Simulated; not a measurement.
## MgTl: what symmetry allows forces and stress to be

```yaml
crystal:
  lattice:
    - [3.76179, 0.00000, 0.00000]
    - [0.00000, 3.79890, 0.21810]
    - [0.00000, 0.21810, 3.76571]
  atoms:
    - { symbol: Mg, position: [0.06878, 0.00000, 0.00000] }
    - { symbol: Tl, position: [0.43122, 0.50000, 0.50000] }
```

Level of theory: DFT PBEsol, scalar-relativistic, plane waves, PAW.

Cutoff 420 eV; k points 10×10×10 on the computed 2-atom cell (Γ-centred); Gaussian smearing, width 0.10 eV; no spin polarisation.

This distorted cell has space group P2, with 2 operations.

Task: Without a calculation: in which directions can each atom feel a force?

Result: A force must be left unchanged by every operation that keeps its atom in place, so it lies in the space that those operations leave fixed. Atoms that the group maps onto each other feel forces of one size.
| atom | site symmetry | operations at the site | equivalent to atom | allowed force (Cartesian) |
| --- | --- | --- | --- | --- |
| Mg1 | 2 | 2 | 1 | along (1.00, 0.00, 0.00) |
| Tl2 | 2 | 2 | 2 | along (1.00, 0.00, 0.00) |

That leaves 2 independent force components of 6, tied by 1 condition that the forces sum to zero, so 1 remains. A relaxation in this cell that keeps the symmetry moves the atoms in these directions alone.

Task: And the stress tensor?

Result: It must be invariant under the point group, which leaves 4 independent components: xz, xy vanish.

Task: Do the computed values obey this?

Result: Yes. Forces (eV/Å):
```
Mg1 -0.602  0.000  0.000
Tl2  0.602  0.000  0.000
```

Stress (GPa, compression positive, xx yy zz yz xz xy): -3.13 -0.98 -1.02 -2.01 0.00 0.00. The program imposes the same operations on density, forces and stress, so this confirms the analysis and is no independent test of the calculation.

Spin–orbit coupling is left out, which can shift energies with elements as heavy as these.

Timing: the PBEsol single point behind this (2 atoms in its input) took 14 s of wall time on one thread (processor not recorded). The command was `dft run input.yaml --threads 1 --pin off --max-ram 1331MiB --backend cpu --events-out ev --progress --plain --runs-dir out`. The program was a development build.
